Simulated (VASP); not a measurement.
Crystal: SrSi.

```
Sr Si
1.0
     2.41500   -5.66500    0.00000
     2.41500    5.66500    0.00000
     0.00000    0.00000    4.04000
Sr Si
2 2
Direct
  0.64000 0.36000 0.25000
  0.36000 0.64000 0.75000
  0.93400 0.06600 0.25000
  0.06600 0.93400 0.75000
```

```yaml
Program: VASP 6.6.1
Task: relaxation of cell and atoms
Functional: PBEsol
Potentials_or_basis: VASP PAW PBE potentials, release 64 (Sr_sv, Si)
Cutoff: 600 eV
k_mesh: 8 × 8 × 10
Occupations: methfessel-paxton, width 0.1 eV
Spin: no spin polarisation
```

At the start: pressure -1.5 GPa; volume 27.64 Å³/atom.

Task: Where does the relaxation end?

Result: Over 7 steps the energy falls by 5.8 meV/atom and the volume is 26.81 Å³/atom (-3.0 %); space group Cmcm (No. 63, to 0.05 Å).

The path:
```tsv
step	energy change (eV)	largest force (eV/Å)	pressure (GPa)	volume (Å³)
1	0.0000	0.2745	-1.53	110.54
2	-0.0212	0.0639	0.36	106.36
3	-0.0217	0.0929	0.11	106.88
4	-0.0226	0.0447	0.06	107.03
5	-0.0230	0.0173	0.00	107.23
6	-0.0230	0.0097	0.00	107.21
7	-0.0231	0.0032	0.00	107.22
```

Final structure:
```
Sr Si
1.0
     2.37970   -5.62184    0.00000
     2.37970    5.62184    0.00000
     0.00000    0.00000    4.00729
Sr Si
2 2
Cartesian
  2.3797 -1.5702 1.0018
  2.3797 1.5702 3.0055
  2.3797 -4.9016 1.0018
  2.3797 4.9016 3.0055
```

Caveat: the PAW data sets were made with another functional, which shifts forces and pressure a little.

The PBEsol cell relaxation behind this (4 atoms in its input) took 7 min (wall time) on 2 MPI ranks of Intel Xeon Platinum 8559C (Emerald Rapids). The command was `mpirun -np 2 vasp_std > vasp.out`. The host was shared with other jobs, which can slow a run.
